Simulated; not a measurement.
CdS (F-43m): gap, valleys and masses

```
CELL_PARAMETERS angstrom
0.00000 2.93928 2.93928
2.93928 0.00000 2.93928
2.93928 2.93928 0.00000
ATOMIC_POSITIONS crystal
Cd 0.00000 0.00000 0.00000
S 0.75000 0.75000 0.75000
```

The conventional cell has a = 5.879 Å, b = 5.879 Å, c = 5.879 Å, α = 90.00°, β = 90.00°, γ = 90.00°. Cd (atom 1) has 4 S at 2.55 Å as nearest neighbours. S (atom 2) has 4 Cd at 2.55 Å as nearest neighbours.

Computed, not measured; unless marked otherwise by r²SCAN, all-electron LAPW, scalar-relativistic. k mesh 8×8×8, fixed occupations, basis error target 1 meV/atom. The cell was relaxed by PAW under this functional.

Extrema are searched on a 12×12×12 mesh and refined by Newton steps; masses come from band slopes 0.005 Å⁻¹ away, 1/m* = (1/ħ²) d²E/dk², negative for holes (the finite step makes the lightest masses up to about 3 % heavy). k is in units of the reciprocal vectors.

(1) Where are the band edges, and is the gap direct?

(2) What are the electron masses at the edge?

(3) Several bands lie at or near the hole edge, or its surface isn't an ellipsoid. What are the masses by direction?

(4) Along the Cartesian direction 001 the conduction slope is 0.2507 eV·Å one step out. What is it four steps out, and what does that say?

(5) What electronic dielectric constant and refractive index follow from the same bands (independent particles)?

(6) What gap does PAW give in the same cell?

(7) Cells strained by ±0.5 % (all lengths, zz alone, equal engineering shears γ in yz, zx, xy; ions relaxed) give deformation potentials. How do the edge levels move, in eV per unit strain against the centre of the top valence set?

Answers

(1) The valence maximum lies at Gamma (0.000, 0.000, 0.000) and the conduction minimum at Gamma (0.000, 0.000, 0.000), so the generalised Kohn-Sham gap of 1.548 eV is direct.

(2) The principal masses are 0.152, 0.152, 0.152 mₑ. One valley has a density-of-states mass (m₁m₂m₃)^(1/3) = 0.152; the direction-averaged conductivity mass 3/Σ(1/mᵢ) is 0.152 mₑ.

(3) 

```
direction  branch from the edge  its level at the point (eV from the edge)   m*/mₑ
      100                     1                                      0.000  -0.789
      100                     2                                      0.000  -0.789
      100                     3                                      0.000  -0.165
      110                     1                                      0.000   -3.37
      110                     2                                      0.000  -0.789
      110                     3                                      0.000  -0.142
      111                     1                                      0.000   -1.61
      111                     2                                      0.000   -1.61
      111                     3                                      0.000  -0.136
     11-2                     1                                      0.000    -1.7
     11-2                     2                                      0.000   -1.06
     11-2                     3                                      0.000  -0.142
```

(4) 0.9916 eV·Å, 3.955 times the first; a parabola would give 4, so the band is nearly parabolic here.

(5) ε∞ = (5.64, 5.64, 5.64), so n ≈ √ε∞ = 2.37 (mean over directions) well under the gap and the normal reflectivity is ((n − 1)/(n + 1))² = 0.166. With the conductivity mass, a hydrogenic donor screened by ε∞ alone would bind by 13.6 eV × m*/ε∞² = 65 meV; static screening by the ions makes it shallower. Local fields, left out here, lower ε∞ by several per cent.

(6) 1.542 eV, -6 meV from the LAPW value.

(7) 

```
point               k        side  bands  level (eV)  d/dlnV  d/dε_zz   d/dγ  split/ε_zz  split/γ
Gamma  0.00 0.00 0.00     valence      3       0.000    0.00     0.00  0.00*        3.02     5.77
Gamma  0.00 0.00 0.00  conduction      1       1.548   -2.31    -2.31  0.00*           –        –
    X  0.50 0.50 0.00     valence      2      -1.834    3.46     6.11  0.00*        0.00     8.31
    X  0.50 0.50 0.00  conduction      1       3.892    1.48     3.94  0.00*           –        –
    X  0.50 0.00 0.50     valence      2      -1.834    3.46     2.14  0.00*        1.76     8.31
    X  0.50 0.00 0.50  conduction      1       3.892    1.48     0.24  0.00*           –        –
    L  0.00 0.50 0.00     valence      2      -0.730    1.43     1.43  -1.11        4.03     6.72
    L  0.00 0.50 0.00  conduction      1       3.449   -1.67    -1.67  -3.13           –        –
    L  0.50 0.50 0.50     valence      2      -0.730    1.43     1.43   3.33        4.03     0.00
    L  0.50 0.50 0.50  conduction      1       3.449   -1.67    -1.67   9.39           –        –
```

For the triplet at Γ the single level moves against the pair by 3bε_zz and by 3√3 d (γ/2), so b = -1.01 eV and d = -2.22 eV.

Sets with another level within 0.15 eV are left out, since it mixes in under strain; the reference set stays in any case. Entries marked * vanish by symmetry to first order; what they show is the residue of the finite step. These cells use a basis error target of 0.5 meV/atom.

Limits of these numbers: no spin-orbit coupling on heavy atoms; semilocal gaps are low, and what follows the gap (onsets, screening, light masses) shifts with it; without spin-orbit coupling, bands that meet at the valence top are not the light and heavy holes of experiment; the frozen-core PAW files of the compared runs were fitted under PBE, their cores solved anew for this functional.

Timing: 12 timed runs behind this (inputs of 2 atoms) took 4.1 to 57 s of wall time each (median 17 s), on one thread of Intel Xeon 6975P-C (Granite Rapids). Of these: r2SCAN band structure, 34 s. Launch command: `dft run input.yaml --threads 1 --pin off --max-ram 3072MiB --backend cpu --events-out ev --progress --plain --runs-dir out`. The hosts were shared, so the times are rough. The program was a development build.
